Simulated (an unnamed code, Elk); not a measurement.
Response of AgCl to small distortions

```
CELL_PARAMETERS angstrom
0.00000 2.77315 2.77315
2.77315 0.00000 2.77315
2.77315 2.77315 0.00000
ATOMIC_POSITIONS crystal
Ag 0.50000 0.50000 0.50000
Cl 0.00000 0.00000 0.00000
```

Atoms are numbered in the order listed.

Conventional cell: a = 5.546 Å, b = 5.546 Å, c = 5.546 Å, α = 90.00°, β = 90.00°, γ = 90.00°. Around Ag (atom 1) lie 6 Cl at 2.77 Å. Around Cl (atom 2) lie 6 Ag at 2.77 Å.

The cell is COD entry 9011666, as deposited and not checked against the literature; nothing was relaxed.

These are results of Elk 11.2.3 with local patches, DFT, PBE, all-electron APW+lo, Dirac cores, scalar-relativistic bands, not measurements.

Settings: a Γ-centred 9×9×9 k mesh, Fermi–Dirac smearing of 0.0136 eV, R·Kmax = 8 on the mean sphere radius, lmax = 10, no spin polarisation; local orbitals for empty d or f shells were added to the species files; the unnamed code's LAPW agrees with Elk's plain run of this crystal within 0.15 eV in the gap (where the two part, Elk's levels and gaps are left out).

Semilocal functionals give too small gaps.

x, y and z are the Cartesian axes of the cell as listed; fractional coordinates follow a strain, and an engineering shear is twice the off-diagonal strain component.

Vzz stands for the principal value of largest size of the field-gradient tensor, whatever its axis.

Spin–orbit coupling is left out, which moves gradients at and beside heavy atoms by some per cent and at worst by a factor of two.

Question: With this change (z strained by -3 % at fixed volume), what becomes of the field gradients and gap?

Answer: Vzz in 10²¹ V/m²: Ag1 0 → -2.39 (η = 0.00), Cl2 0 → 2.30 (η = 0.00); gap on the k mesh 0.96 → 0.85 eV.

Question: With this change (equal xy, yz and zx engineering shear strains of -3 %), what becomes of the field gradients and gap?

Answer: Vzz in 10²¹ V/m²: Ag1 0 → 0.71 (η = 0.00), Cl2 0 → -1.28 (η = 0.00); gap on the k mesh 0.96 → 0.92 eV.

Question: With this change (equal xy, yz and zx engineering shear strains of -1 %), what becomes of the field gradients and gap?

Answer: Vzz in 10²¹ V/m²: Ag1 0 → 0.25 (η = 0.00), Cl2 0 → -0.44 (η = 0.00); gap on the k mesh 0.96 → 0.95 eV.

Question: With this change (equal xy, yz and zx engineering shear strains of +2 %), what becomes of the field gradients and gap?

Answer: Vzz in 10²¹ V/m²: Ag1 0 → -0.44 (η = 0.00), Cl2 0 → 0.88 (η = 0.00); gap on the k mesh 0.96 → 0.93 eV.

Question: With this change (equal xy, yz and zx engineering shear strains of -2 %), what becomes of the field gradients and gap?

Answer: Vzz in 10²¹ V/m²: Ag1 0 → 0.48 (η = 0.00), Cl2 0 → -0.86 (η = 0.00); gap on the k mesh 0.96 → 0.94 eV.

Question: With this change (equal xy, yz and zx engineering shear strains of +3 %), what becomes of the field gradients and gap?

Answer: Vzz in 10²¹ V/m²: Ag1 0 → -0.67 (η = 0.00), Cl2 0 → 1.33 (η = 0.00); gap on the k mesh 0.96 → 0.92 eV.

Wall-clock times with 2 atoms in the input: unnamed code, 11 s, on one thread of various Arm Neoverse and Intel Xeon processors. The hosts were shared with other jobs. The unnamed code was a development build.
